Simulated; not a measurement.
CsAu: the effect of functional

CsAu:

```xyz
2
Lattice="4.3140 0.0000 0.0000 0.0000 4.3140 0.0000 0.0000 0.0000 4.3140" Properties=species:S:1:pos:R:3 pbc="T T T"
Au    0.0000    0.0000    0.0000
Cs    2.1570    2.1570    2.1570
```

The cell isn't the ideal one: volume scaled by 1.04.

Alike in all runs:

| Quantity | Value |
| --- | --- |
| Program | unnamed code |
| Task | single point |
| Potentials or basis | all-electron LAPW, scalar-relativistic |
| Cutoff | 119 eV (chosen from the basis error) |
| Basis error allowed | 0.001 eV/atom |
| k mesh | 6 × 6 × 6 |
| Occupations | fermi-dirac, width 0.05 eV |
| Spin | no spin polarisation |

```csv
functional,gap on the mesh (eV),pressure (GPa)
LDA,?,?
PBEsol,0.95,-1.2
r2SCAN,1.36,-0.4
```

Problem. What does the run with functional LDA give?

Solution. gap on the mesh 0.94 eV; pressure -2.4 GPa.

Caveats: spin-orbit coupling is left out, which moves the levels of the heavy elements.

A k mesh can miss the band edges.

Wall times with 2 atoms in the input: LDA single point, 4 s; PBEsol single point, 4.3 s; r2SCAN single point, 5.4 s. They ran on one thread of Intel Xeon 6975P-C (Granite Rapids). This isn't a like-for-like benchmark. The hosts were shared, so the times are rough. The program was a development build.
